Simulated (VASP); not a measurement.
# HfS2 (P-3m1) in VASP: further runs

The runs below take HfS2 through band structure, Born charges and dielectric tensor, optical spectrum, with TPSS, revTPSS, MS2, PBE.

Everything below comes from runs of VASP 6.6.1. Logs are shortened: lines on timing, memory, paths and dates and some standing lists are left out, and cuts for length are marked.

**Experimental background.**

“Stress-Tuned Optical Transitions in Layered 1T-MX2 (M=Hf, Zr, Sn; X=S, Se) Crystals”, 2022, pmc:9565717 quotes, for a bulk crystal of HfS2: band gap 1.96 eV (indirect).

“Stress-Tuned Optical Transitions in Layered 1T-MX2 (M= Hf, Zr, Sn; X= S, Se) Crystals”, 2022, arxiv:2210.12074 quotes, for a bulk crystal of HfS2: band gap 1.96 eV (indirect).

The results are compared with them further down.

## Step 1: Starting point

It takes space group P-3m1 (No. 164, trigonal). Conventional cell: a = 3.640 Å, b = 3.640 Å, c = 6.056 Å, α = 90.00°, β = 90.00°, γ = 120.00°. Hf (site symmetry -3m) has 6 S at 2.54 Å as nearest neighbours. Around S (site symmetry 3m) lie 3 Hf at 2.54 Å.

The cell is a database's computed one.

## Step 2: Band structure, TPSS

Contents of INCAR:

```
PREC     = Accurate       # precision mode
ENCUT    = 520            # plane-wave cutoff, eV
EDIFF    = 1E-6           # SCF threshold, eV
ISMEAR   = -1             # smearing method
SIGMA    = 0.05           # smearing width, eV
LREAL    = F              # projectors in reciprocal space
LASPH    = T              # aspherical terms in the spheres
NELM     = 60             # most SCF steps
ALGO     = Normal         # electronic algorithm
ISIF     = 2              # what is computed and relaxed
LWAVE    = F              # write WAVECAR
LCHARG   = F              # write CHGCAR
LMAXMIX  = 4              # l up to which the mixer works
METAGGA  = TPSS           # meta-GGA
LMIXTAU  = T            
NBANDS   = 18             # bands
```

Contents of KPOINTS:

```
regular mesh
0
Gamma
  8 8 5
```

Contents of POSCAR:

```
HfS2
1.0
    3.6396641800      0.0000000000      0.0000000000
   -1.8198320900      3.1520416411      0.0000000000
    0.0000000000      0.0000000000      6.0555624700
Hf S
1 2
Direct
    0.0000000000      0.0000000000      0.0000000000
    0.3333333333      0.6666666667      0.2360479500
    0.6666666667      0.3333333333      0.7639520500
```

Contents of KPOINTS_OPT:

```
path GMKGALHA,LM,KH
15
line-mode
reciprocal
 0.0000000000  0.0000000000  0.0000000000  G
 0.5000000000  0.0000000000  0.0000000000  M

 0.5000000000  0.0000000000  0.0000000000  M
 0.3333333333  0.3333333333  0.0000000000  K

 0.3333333333  0.3333333333  0.0000000000  K
 0.0000000000  0.0000000000  0.0000000000  G

 0.0000000000  0.0000000000  0.0000000000  G
 0.0000000000  0.0000000000  0.5000000000  A

 0.0000000000  0.0000000000  0.5000000000  A
 0.5000000000  0.0000000000  0.5000000000  L

 0.5000000000  0.0000000000  0.5000000000  L
 0.3333333333  0.3333333333  0.5000000000  H

 0.3333333333  0.3333333333  0.5000000000  H
 0.0000000000  0.0000000000  0.5000000000  A

 0.5000000000  0.0000000000  0.5000000000  L
 0.5000000000  0.0000000000  0.0000000000  M

 0.3333333333  0.3333333333  0.0000000000  K
 0.3333333333  0.3333333333  0.5000000000  H
```

Potentials or basis: VASP PAW PBE potentials, release 64 (Hf_pv, S).

Run with:

```
> cat potpaw_PBE.64/Hf_pv/POTCAR potpaw_PBE.64/S/POTCAR > POTCAR
> mpirun -np 1 vasp_std > vasp.out
```

OUTCAR:

```text
PREC = Accurate
   ENCUT = 520
   EDIFF = 1E-6
   ISMEAR = -1
   LREAL = F
   LASPH = T
   NELM = 60
   ISIF = 2
   METAGGA = TPSS

 ion  position               nearest neighbor table
   1  0.000  0.000  0.000-   2 2.54   3 2.54   2 2.54   3 2.54   3 2.54   2 2.54
   2  0.333  0.667  0.236-   1 2.54   1 2.54   1 2.54
   3  0.667  0.333  0.764-   1 2.54   1 2.54   1 2.54

  LATTYP: Found a hexagonal cell.
 ALAT       =     3.6396641800
 C/A-ratio  =     1.6637695596

  Lattice vectors:

 A1 = (   3.6396641800,   0.0000000000,   0.0000000000)
 A2 = (  -1.8198320900,   3.1520416411,   0.0000000000)
 A3 = (   0.0000000000,   0.0000000000,   6.0555624700)

Analysis of symmetry for initial positions (statically):
=====================================================================
 Subroutine PRICEL returns:
 Original cell was already a primitive cell.

 Routine SETGRP: Setting up the symmetry group for a
 hexagonal supercell.

 Subroutine GETGRP returns: Found 12 space group operations
 (whereof 12 operations were pure point group operations)
 out of a pool of 24 trial point group operations.

The static configuration has the point symmetry D_3d.

Analysis of symmetry for dynamics (positions and initial velocities):
=====================================================================
 Subroutine PRICEL returns:
 Original cell was already a primitive cell.

 Routine SETGRP: Setting up the symmetry group for a
 hexagonal supercell.

 Subroutine GETGRP returns: Found 12 space group operations
 (whereof 12 operations were pure point group operations)
 out of a pool of 24 trial point group operations.

The dynamic configuration has the point symmetry D_3d.

 Subroutine INISYM returns: Found 12 space group operations
 (whereof 12 operations are pure point group operations),
 and found     1 'primitive' translations

----------------------------------------------------------------------------------------

                                     Primitive cell

  volume of cell :      69.4717

  direct lattice vectors                    reciprocal lattice vectors
     3.639664180  0.000000000  0.000000000     0.274750623  0.158627346  0.000000000
    -1.819832090  3.152041641  0.000000000     0.000000000  0.317254692  0.000000000
     0.000000000  0.000000000  6.055562470     0.000000000  0.000000000  0.165137426

  length of vectors
     3.639664180  3.639664180  6.055562470     0.317254692  0.317254692  0.165137426
[... 83 lines left out ...]
   EDIFF  = 0.1E-05   stopping-criterion for ELM
   LREAL  =      F    real-space projection
   EDIFFG = 0.1E-04   stopping-criterion for IOM
   NSW    =      0    number of steps for IOM
   IBRION =     -1    ionic relax: 0-MD 1-quasi-New 2-CG
   NFREE  =      0    steps in history (QN), initial steepest desc. (CG)
   ISIF   =      2    stress and relaxation
   ISYM   =      2    0-nonsym 1-usesym 2-fastsym
   POTIM  = 0.5000    time-step for ionic-motion
   TEBEG  =    0.0;   TEEND  =   0.0 temperature during run
   PSTRESS=    0.0 pullay stress
   NELECT =      22.0000    total number of electrons
   NUPDOWN=      -1.0000    fix difference up-down
   EMIN   =  10.00;   EMAX   =-10.00  energy-range for DOS
   EFERMI =   0.00;   METHOD = LEGACY
   ISMEAR =    -1;   SIGMA  =   0.05  broadening in eV -4-tet -1-fermi 0-gaus
   EFERMI_NEDOS =   21; number of points for ismear=-14 and -15
   IALGO  =     38    algorithm
   IMIX   =      4    mixing-type and parameters
     AMIX     =   0.40;   BMIX     =  1.00
     AMIX_MAG =   1.60;   BMIX_MAG =  1.00
  volume/ion in A,a.u.               =      23.16       156.27
  Fermi-wavevector in a.u.,A,eV,Ry     =   1.115869  2.108686 16.941474  1.245163
  Thomas-Fermi vector in A             =   2.252478
   LORBIT       =      0    0 simple, 1 ext, 2 COOP (PROOUT), +10 PAW based schemes
   METAGGA = TPSS    functional components
   LHFCALC =     F    Hartree Fock is set to
   AEXX    =    0.0000 exact exchange contribution
   IVDW    =     0    specifies the selected vdW correction
   LEPSILON=     F    determine dielectric tensor
   LRPA    =     F    only Hartree local field effects (RPA)
 non-spin polarized calculation
  energy-cutoff  :      520.00
  volume of cell :       69.47
 maximum number of plane-waves:      1894
 NGX is ok and might be reduce to    28
   NGX = 13   NGY = 13   NGZ = 23

 number of electron      21.9999999 magnetization

 Free energy of the ion-electron system (eV)
  ---------------------------------------------------
  ext. energy  EPLUGINS =         0.00000000
  ---------------------------------------------------
  free energy    TOTEN  =       -35.01515352 eV

  energy without entropy =      -35.01515329  energy(sigma->0) =      -35.01515340

 E-fermi :   3.4100     XC(G=0):  -9.5795

 val. band max:        2.7713236292   @ k =   0.1250  -0.0000   0.0000
 cond. band min:       4.0509350262   @ k =   0.5000  -0.0000   0.4000
 fundamental gap:      1.2796113970
 Fermi energy:         3.4099935828

 k-point     1 :       0.0000    0.0000    0.0000
  band No.  band energies     occupation
      1     -28.1758      2.00000
      2     -28.0601      2.00000
      3     -28.0601      2.00000
      4     -10.4468      2.00000
      5      -8.8036      2.00000
      6      -1.7788      2.00000
[... 481 lines left out ...]
      5      -8.9508      2.00000
      6      -1.2849      2.00000
[... 10 lines left out ...]
     17      10.8677      0.00000
     18      11.3183      0.00000

 [... further k-points ...]

------------------------ aborting loop because EDIFF is reached ----------------------------------------

  FORCE on cell =-STRESS in cart. coord.  units (eV):
  Direction    XX          YY          ZZ          XY          YZ          ZX
  --------------------------------------------------------------------------------------
  -------------------------------------------------------------------------------------
  Total        0.2443155      0.2443155      0.8612584      0.0000000      0.0000000     -0.0000000
  in kB        5.6344811      5.6344811     19.8626091      0.0000000      0.0000000     -0.0000000
  external PRESSURE =      10.3771904 kB  Pullay stress =       0.0000000 kB

 VOLUME and BASIS-vectors are now :
 -----------------------------------------------------------------------------
  energy-cutoff  :      520.00
  volume of cell :       69.47
      direct lattice vectors                 reciprocal lattice vectors
     3.639664180  0.000000000  0.000000000     0.274750623  0.158627346  0.000000000
    -1.819832090  3.152041641  0.000000000     0.000000000  0.317254692  0.000000000
     0.000000000  0.000000000  6.055562470     0.000000000  0.000000000  0.165137426

 POSITION                                       TOTAL-FORCE (eV/Angst)
 -----------------------------------------------------------------------------------
      0.00000      0.00000      0.00000        -0.000000      0.000000      0.000000
     -0.00000      2.10136      1.42940        -0.000000      0.000000      0.147060
      1.81983      1.05068      4.62616         0.000000     -0.000000     -0.147060
 -----------------------------------------------------------------------------------
    total drift:                                0.000000     -0.000000     -0.000000

  FREE ENERGIE OF THE ION-ELECTRON SYSTEM (eV)
  ---------------------------------------------------
  free  energy   TOTEN  =       -35.0151535158 eV

  energy  without entropy=      -35.0151532905  energy(sigma->0) =      -35.01515340
```

Run time: 6.6 min. Hardware: 1 thread of Intel Xeon Platinum 8488C (Sapphire Rapids), shared host; peak memory 0.24 GiB.

What came out:

- Free energy: -35.0152 eV
- Pressure: 1.0 GPa
- Largest force: 0.147 eV/Å
- Band gap on the k mesh: 1.28 eV, indirect (least direct gap 2.00 eV)
- Band gap along the path: 1.26 eV, indirect (least direct gap 2.06 eV)

Forces in eV/Å, atoms in the order of the input:
```
Hf   0.000  0.000  0.000
S    0.000  0.000  0.147
S    0.000  0.000 -0.147
```

Levels at the corners of the path, in eV from the valence-band top:
```tsv
point	band 8	band 9	band 10	band 11	band 12	band 13	band 14	band 15
Γ	-2.73	-0.07	-0.04	-0.04	2.12	2.12	2.83	5.76
M	-2.43	-2.38	-1.75	-1.25	1.40	4.15	4.19	6.62
M	-2.43	-2.38	-1.75	-1.25	1.40	4.15	4.19	6.62
K	-3.49	-2.03	-2.03	-1.65	2.73	3.83	3.83	5.94
K	-3.49	-2.03	-2.03	-1.65	2.73	3.83	3.83	5.94
Γ	-2.73	-0.07	-0.04	-0.04	2.12	2.12	2.83	5.76
Γ	-2.73	-0.07	-0.04	-0.04	2.12	2.12	2.83	5.76
A	-2.71	-1.57	-0.13	-0.13	2.09	2.09	3.09	6.07
A	-2.71	-1.57	-0.13	-0.13	2.09	2.09	3.09	6.07
L	-2.54	-2.26	-1.08	-0.92	1.26	4.14	4.22	6.02
L	-2.54	-2.26	-1.08	-0.92	1.26	4.14	4.22	6.02
H	-3.64	-2.04	-1.75	-1.75	2.88	3.54	3.54	6.42
H	-3.64	-2.04	-1.75	-1.75	2.88	3.54	3.54	6.42
A	-2.71	-1.57	-0.13	-0.13	2.09	2.09	3.09	6.07
L	-2.54	-2.26	-1.08	-0.92	1.26	4.14	4.22	6.02
M	-2.43	-2.38	-1.75	-1.25	1.40	4.15	4.19	6.62
K	-3.49	-2.03	-2.03	-1.65	2.73	3.83	3.83	5.94
H	-3.64	-2.04	-1.75	-1.75	2.88	3.54	3.54	6.42
```

Caveat: the PAW data sets were made with another functional, which shifts forces and pressure a little; spin-orbit coupling is left out, which moves the levels of the heavy elements; this functional lacks dispersion, which binds the layers, so the pressure and a relaxed spacing across them are unreliable.

## Step 3: Band structure, revTPSS

Contents of INCAR:

```
ALGO = Normal
EDIFF = 1E-6
ENCUT = 520
ISIF = 2
ISMEAR = -1
LASPH = T
LCHARG = F
LMAXMIX = 4
LMIXTAU = T
LREAL = F
LWAVE = F
METAGGA = RTPSS
NBANDS = 18
NELM = 80
PREC = Accurate
SIGMA = 0.05
```

Contents of KPOINTS:

```
k-points
0
Gamma
  8 8 5
```

POSCAR is that of step 2.

KPOINTS_OPT is that of step 2.

Potentials or basis: VASP PAW PBE potentials, release 64 (Hf_pv, S).

Run with:

```
> cat potpaw_PBE.64/Hf_pv/POTCAR potpaw_PBE.64/S/POTCAR > POTCAR
> mpirun -np 1 vasp_std > vasp.out
```

Run time: 6.8 min. Hardware: 1 thread of Intel Xeon Platinum 8488C (Sapphire Rapids), shared host; peak memory 0.23 GiB.

The run converged. Its results:

* Free energy: 11.7333 eV
* Pressure: -0.1 GPa
* Largest force: 0.112 eV/Å
* Band gap on the k mesh: 1.24 eV, indirect (least direct gap 1.97 eV)
* Band gap along the path: 1.22 eV, indirect (least direct gap 2.04 eV)

Forces in eV/Å, atoms in the order of the input:
```
Hf   0.000  0.000  0.000
S    0.000  0.000  0.112
S    0.000  0.000 -0.112
```

Stress tensor (GPa, compression positive):
```
-0.73  0.00  0.00
 0.00 -0.73  0.00
 0.00  0.00  1.16
```

Levels at the corners of the path, in eV from the valence-band top:
| point | band 7 | band 8 | band 9 | band 10 | band 11 | band 12 | band 13 | band 14 | band 15 | band 16 |
| --- | --- | --- | --- | --- | --- | --- | --- | --- | --- | --- |
| Γ | -2.75 | -2.75 | -0.07 | -0.04 | -0.04 | 2.08 | 2.08 | 2.80 | 5.76 | 5.77 |
| M | -2.93 | -2.44 | -2.41 | -1.78 | -1.27 | 1.37 | 4.12 | 4.15 | 6.58 | 6.66 |
| M | -2.93 | -2.44 | -2.41 | -1.78 | -1.27 | 1.37 | 4.12 | 4.15 | 6.58 | 6.66 |
| K | -3.52 | -3.52 | -2.06 | -2.06 | -1.67 | 2.68 | 3.80 | 3.80 | 5.93 | 5.93 |
| K | -3.52 | -3.52 | -2.06 | -2.06 | -1.67 | 2.68 | 3.80 | 3.80 | 5.93 | 5.93 |
| Γ | -2.75 | -2.75 | -0.07 | -0.04 | -0.04 | 2.08 | 2.08 | 2.80 | 5.76 | 5.77 |
| Γ | -2.75 | -2.75 | -0.07 | -0.04 | -0.04 | 2.08 | 2.08 | 2.80 | 5.76 | 5.77 |
| A | -2.72 | -2.72 | -1.60 | -0.13 | -0.13 | 2.05 | 2.05 | 3.07 | 6.08 | 6.08 |
| A | -2.72 | -2.72 | -1.60 | -0.13 | -0.13 | 2.05 | 2.05 | 3.07 | 6.08 | 6.08 |
| L | -3.40 | -2.55 | -2.29 | -1.09 | -0.93 | 1.22 | 4.11 | 4.18 | 5.95 | 6.23 |
| L | -3.40 | -2.55 | -2.29 | -1.09 | -0.93 | 1.22 | 4.11 | 4.18 | 5.95 | 6.23 |
| H | -3.68 | -3.68 | -2.07 | -1.77 | -1.77 | 2.84 | 3.50 | 3.50 | 6.42 | 6.42 |
| H | -3.68 | -3.68 | -2.07 | -1.77 | -1.77 | 2.84 | 3.50 | 3.50 | 6.42 | 6.42 |
| A | -2.72 | -2.72 | -1.60 | -0.13 | -0.13 | 2.05 | 2.05 | 3.07 | 6.08 | 6.08 |
| L | -3.40 | -2.55 | -2.29 | -1.09 | -0.93 | 1.22 | 4.11 | 4.18 | 5.95 | 6.23 |
| M | -2.93 | -2.44 | -2.41 | -1.78 | -1.27 | 1.37 | 4.12 | 4.15 | 6.58 | 6.66 |
| K | -3.52 | -3.52 | -2.06 | -2.06 | -1.67 | 2.68 | 3.80 | 3.80 | 5.93 | 5.93 |
| H | -3.68 | -3.68 | -2.07 | -1.77 | -1.77 | 2.84 | 3.50 | 3.50 | 6.42 | 6.42 |

Caveat: the PAW data sets were made with another functional, which shifts forces and pressure a little; spin-orbit coupling is left out, which moves the levels of the heavy elements; this functional lacks dispersion, which binds the layers, so the pressure and a relaxed spacing across them are unreliable.

[end of part 1 of 3]
